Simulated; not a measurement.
All cells below were computed with r2SCAN (plane-wave PAW, no spin polarisation, atoms fixed as given).

Task: Which of them gave these results: gap on the mesh 2.78 eV, pressure -3.1 GPa, largest force 0.30 eV/Å, largest positive Bader charge +2.01 e?
A.
SnPt (500 eV, 7×7×5 mesh on the cell that ran, as a rule the primitive one, cold 0.0326 eV)
```
Pt Sn
1.0
     2.01351    3.48749    0.00000
    -2.01351    3.48749    0.00000
     0.00000    0.00000    5.33555
Pt Sn
2 2
Direct
  0.00000 0.00000 0.00000
  0.00000 0.00000 0.50000
  0.33330 0.33340 0.25000
  0.66660 0.66670 0.75000
```
B.
BaTiO3 (500 eV, 4×7×7 mesh on the cell that ran, as a rule the primitive one, methfessel-paxton 0.0141 eV)
Space group Pm-3m (No. 221). a = 3.953 Å, b = 3.953 Å, c = 3.953 Å, α = 90.00°, β = 90.00°, γ = 90.00°
```json
{"atom": "Ba", "site": "1b", "symmetry": "m-3m", "x": "0.5000", "y": "0.5000", "z": "0.5000"}
{"atom": "Ti", "site": "1a", "symmetry": "m-3m", "x": "0.0000", "y": "0.0000", "z": "0.0000"}
{"atom": "O", "site": "3d", "symmetry": "4/mm.m", "x": "0.5000", "y": "0.0000", "z": "0.0000"}
```
C.
NaLuS2 (500 eV, 8×8×8 mesh on the cell that ran, as a rule the primitive one, fermi-dirac 0.1 eV)
```cif
data_structure
_symmetry_space_group_name_H-M 'R-3m:H'
_symmetry_Int_Tables_number 166
_cell_length_a 3.9506
_cell_length_b 3.9506
_cell_length_c 20.1544
_cell_angle_alpha 90.000
_cell_angle_beta 90.000
_cell_angle_gamma 120.000
_cell_volume 272.41
loop_
_atom_site_label
_atom_site_type_symbol
_atom_site_symmetry_multiplicity
_atom_site_Wyckoff_symbol
_atom_site_fract_x
_atom_site_fract_y
_atom_site_fract_z
_atom_site_occupancy
Lu1 Lu 3 b 0.33333 0.66667 0.16667 1
Na1 Na 3 a 0.00000 0.00000 0.00000 1
S1 S 6 c 0.00000 0.00000 0.24146 1
```

Result: C. The others gave SnPt: no gap, 14.1 GPa; BaTiO3: gap 2.29 eV, 5.9 GPa.

Origins: SnPt, a known structure type with other elements, at an estimated volume; BaTiO3, a database entry at a rescaled volume; NaLuS2, a database entry at a rescaled volume.

Cost: 3 timed runs behind this (inputs of 4 to 10 atoms) took 45 to 78 s of wall time each, on one thread (processor not recorded). The program was a development build.
